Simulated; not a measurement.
## VN: how the free axis answers a strain

VN, P-6m2, a = 2.740 Å, c = 2.646 Å. This isn't the usual stable structure of the compound. The program: PBE, PAW, 420 eV, Γ-centred 24×24×20 mesh on 2 atoms, Gaussian smearing 0.10 eV; no spin polarisation. Series: biaxial strain in the a-b plane, c and atoms relaxed; x is the strain in per cent. y is the change of c in per cent of 2.646 Å.

```tsv
x (%)	y (%)
-4.5	?
-3.0	0.93
-1.5	0.44
0.0	0.00
1.5	-0.40
3.0	-0.76
4.5	-1.08
```

Problem. Fit y = c1 x + c2 x² to the other rows, say what c1 measures, and predict the missing y.

Solution. Least squares on the rows shown. y = −0.2815 x + 0.009286 x². With no stress along c, c1 = −2C13/C33 = -0.281. At x = -4.5 the fit asked for gives 1.45 %. The run gave 1.47 %, so the fit is 0.02 % too low, a small miss on the scale of the series.

Run times: 7 of the runs behind this (inputs of 2 atoms) took 12 to 82 s of wall time each (median 70 s), on one thread of Arm Neoverse V1 or Intel Xeon Platinum 8488C (Sapphire Rapids). The hosts were shared, and the program was a development build.
